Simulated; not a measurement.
Input of a run:

input.yaml

```yaml
crystal:
  lattice:
    - [0.0, 3.2365, 3.2365]
    - [3.2365, 0.0, 3.2365]
    - [3.2365, 3.2365, 0.0]
  atoms:
    - { symbol: I, position: [0.75, 0.75, 0.75] }
    - { symbol: Ag, position: [0.0, 0.0, 0.0] }
hamiltonian:
  xc: pbe
  pseudopotentials: { kind: paw }
  hubbard: { sites: [{ species: Ag, l: d, u_eff: 4.0 }] }
kpoints:
  mp_grid: { grid: [7, 7, 7] }
scf:
  occupations: { method: fermi_dirac, width: 0.05 }
  n_extra_bands: 6
output:
  forces: true
  stress: true
  eigenvalues: true
  dos: { projected: false, de: 0.05, nscf_kmesh: { grid: [11, 11, 11] } }
```

Potentials or basis: built-in PAW.

Run with:

```bash
$ dft run input.yaml --threads 2 --pin off --max-ram 5632MiB --backend cpu --events-out ev --progress --plain --runs-dir out
```

**Question.** Predict the band gap on the k mesh.

**Answer.** 1.79 eV, direct.

**Question.** What does it give for the pressure?

**Answer.** 2.8 GPa.

Eigenvalues of the final occupation matrices:
| site | spin | trace | eigenvalues |
| --- | --- | --- | --- |
| site 1 | 1 | 4.98 | 1.00 1.00 1.00 1.00 1.00 |

Caveat: odd divisions of the mesh miss points on the zone boundary, where band edges often lie, so the gap on the mesh can be too wide; spin-orbit coupling is left out, which moves the levels of the heavy elements; the density of states is complete only up to the lowest level of the last band computed.

Cost: the run behind this (2 atoms in its input) needed 4.3 s of wall time on 2 threads of Arm Neoverse V2, with a peak memory of 0.36 GiB. The host was shared, and the program was a development build.
